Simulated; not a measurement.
All cells below were computed with r2SCAN (plane-wave PAW, no spin polarisation, atoms fixed as given).

Problem. Which of them gave these results: no gap, pressure -2.9 GPa, largest force 0.50 eV/Å, largest positive Bader charge +0.80 e?
A.
HgAu2Se2 (500 eV, 7×3×4 mesh on the cell that ran, as a rule the primitive one, gaussian 0.0358 eV)
```
Au Hg Se
1.0
     4.07762    0.00000    0.00000
     0.00000    8.08075    0.00000
    -1.95566    0.00000    6.34910
Au Hg Se
4 2 4
Cartesian
  1.7696 1.2210 2.5911
  1.3302 5.2614 0.5835
  0.3524 6.8597 3.7580
  0.7917 2.8194 5.7656
  0.0000 0.0000 0.0000
  -0.9778 4.0404 3.1746
  0.3640 2.9939 1.4844
  2.7358 7.0343 1.6901
  1.7580 5.0868 4.8647
  -0.6138 1.0465 4.6590
```
B.
TiRe (500 eV, 11×11×11 mesh on the cell that ran, as a rule the primitive one, fermi-dirac 0.0253 eV)
```
Re Ti
1.0
     3.14115    0.00000    0.00000
     0.00000    3.14115    0.00000
     0.00000    0.00000    3.14115
Re Ti
1 1
Direct
  0.00000 0.00000 0.00000
  0.50000 0.50000 0.50000
```
C.
NaGaAs (500 eV, 6×6×8 mesh on the cell that ran, as a rule the primitive one, fermi-dirac 0.1 eV)
```
Ga As Na
1.0
     3.68334    6.37973    0.00000
    -3.68334    6.37973    0.00000
     0.00000    0.00000    4.33836
Ga As Na
3 3 3
Direct
  0.58525 0.41475 0.50000
  0.41475 0.00000 0.50000
  0.00000 0.58525 0.50000
  0.33333 0.33333 0.00000
  0.66667 0.66667 0.00000
  0.00000 0.00000 0.50000
  0.23800 0.76200 0.00000
  0.76200 0.00000 0.00000
  0.00000 0.23800 0.00000
```

Solution. C. The others gave TiRe: no gap, -7.8 GPa; HgAu2Se2: gap 0.11 eV, 7.7 GPa.

Origins: NaGaAs, a known structure type with other elements, at an estimated volume; TiRe, a database entry at a rescaled volume; HgAu2Se2, a known structure type with other elements, at an estimated volume. Caveats for one or more cells: no spin-orbit coupling, which can shift this gap by tenths of an eV.

Time and hardware: 3 timed runs behind this (inputs of 2 to 10 atoms) took 11 s to 2.5 min of wall time each, on one thread (processor not recorded). The program was a development build.
